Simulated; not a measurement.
Input, command and steps of a relaxation.

```yaml
crystal:
  lattice:
    - [2.9568148366, 0.0, 0.0]
    - [-1.4784074183, 2.5606767628, 0.0]
    - [0.0, 0.0, 10.1727270057]
  atoms:
    - { symbol: Re, position: [0.3333333333, 0.6666666667, 0.6087520706] }
    - { symbol: Re, position: [0.6666666667, 0.3333333333, 0.1087520706] }
    - { symbol: Re, position: [0.6666666667, 0.3333333333, 0.3912479294] }
    - { symbol: Re, position: [0.3333333333, 0.6666666667, 0.8912479294] }
    - { symbol: C, position: [0.3333333333, 0.6666666667, 0.25] }
    - { symbol: C, position: [0.6666666667, 0.3333333333, 0.75] }
basis:
  ecutwfc: 420
kpoints:
  mp_grid: { grid: [12, 12, 4] }
hamiltonian:
  xc: pbe
scf:
  occupations: { method: gaussian, width: 0.1 }
output:
  forces: true
  stress: true
  eigenvalues: true
relax:
  adjacent_minimum: "off"
  f_tol: 0.01
  max_steps: 30
  cell: { stress_tol: 0.1, fix: [volume] }
```

```bash
dft run input.yaml --threads 2 --pin off --max-ram 5120MiB --backend cpu --events-out ev --progress --plain --runs-dir out
```

The calculation used DFT PBE, scalar-relativistic, plane waves, PAW.

The volume is held at 1.1 times that of the relaxed cell.

Of 5 frames 4 are shown, positions in Å and forces in eV/Å; the SCF threshold varies from step to step. Steps run on the plane waves of an earlier cell, with a Pulay correction in the pressure. The basis is chosen afresh for the last frame, the zero of the energies, and at times for earlier ones too; energy and pressure step there, also at an unchanged geometry. The mark taken_back stands on steps that the optimiser undid.

```xyz
6
Lattice="2.9568 0.0000 0.0000 -1.4784 2.5607 0.0000 0.0000 0.0000 10.1727" Properties=species:S:1:pos:R:3:forces:R:3 pbc="T T T" step=1 free_energy_over_end_meV_per_atom=0.30 pressure_GPa=-30.73
Re    0.0000    1.7071    6.1927    0.0000    0.0000    0.1092
Re    1.4784    0.8536    1.1063    0.0000    0.0000    0.1092
Re    1.4784    0.8536    3.9801    0.0000    0.0000   -0.1092
Re    0.0000    1.7071    9.0664    0.0000    0.0000   -0.1092
C     0.0000    1.7071    2.5432    0.0000    0.0000    0.0000
C     1.4784    0.8536    7.6295    0.0000    0.0000    0.0000
6
Lattice="2.9706 0.0000 0.0000 -1.4853 2.5726 0.0000 0.0000 0.0000 10.0788" Properties=species:S:1:pos:R:3:forces:R:3 pbc="T T T" step=2 free_energy_over_end_meV_per_atom=1.54 pressure_GPa=-30.07 taken_back
Re    0.0000    1.7151    6.1389    0.0000    0.0000   -0.0919
Re    1.4853    0.8575    1.0995    0.0000    0.0000   -0.0919
Re    1.4853    0.8575    3.9399    0.0000    0.0000    0.0919
Re    0.0000    1.7151    8.9793    0.0000    0.0000    0.0919
C     0.0000    1.7151    2.5197    0.0000    0.0000    0.0000
C     1.4853    0.8575    7.5591    0.0000    0.0000    0.0000
6
Lattice="2.9606 0.0000 0.0000 -1.4803 2.5640 0.0000 0.0000 0.0000 10.1467" Properties=species:S:1:pos:R:3:forces:R:3 pbc="T T T" step=3 free_energy_over_end_meV_per_atom=0.00 pressure_GPa=-30.54
Re    0.0000    1.7093    6.1787    0.0000    0.0000    0.0187
Re    1.4803    0.8547    1.1054    0.0000    0.0000    0.0187
Re    1.4803    0.8547    3.9680    0.0000    0.0000   -0.0187
Re    0.0000    1.7093    9.0413    0.0000    0.0000   -0.0187
C     0.0000    1.7093    2.5367    0.0000    0.0000    0.0000
C     1.4803    0.8547    7.6100    0.0000    0.0000    0.0000
6
Lattice="2.9605 0.0000 0.0000 -1.4803 2.5639 0.0000 0.0000 0.0000 10.1471" Properties=species:S:1:pos:R:3:forces:R:3 pbc="T T T" step=5 free_energy_over_end_meV_per_atom=0.00 pressure_GPa=-30.53
Re    0.0000    1.7093    6.1793    0.0000    0.0000    0.0044
Re    1.4803    0.8546    1.1058    0.0000    0.0000    0.0044
Re    1.4803    0.8546    3.9677    0.0000    0.0000   -0.0044
Re    0.0000    1.7093    9.0413    0.0000    0.0000   -0.0044
C     0.0000    1.7093    2.5368    0.0000    0.0000    0.0000
C     1.4803    0.8546    7.6103    0.0000    0.0000    0.0000
```

It took 14 s on 2 threads of INTEL(R) XEON(R) PLATINUM 8581C CPU @ 2.30GHz (Emerald Rapids) (shared host), peak memory 0.52 GiB.

Spin–orbit coupling is left out, which can shift energies with elements as heavy as these.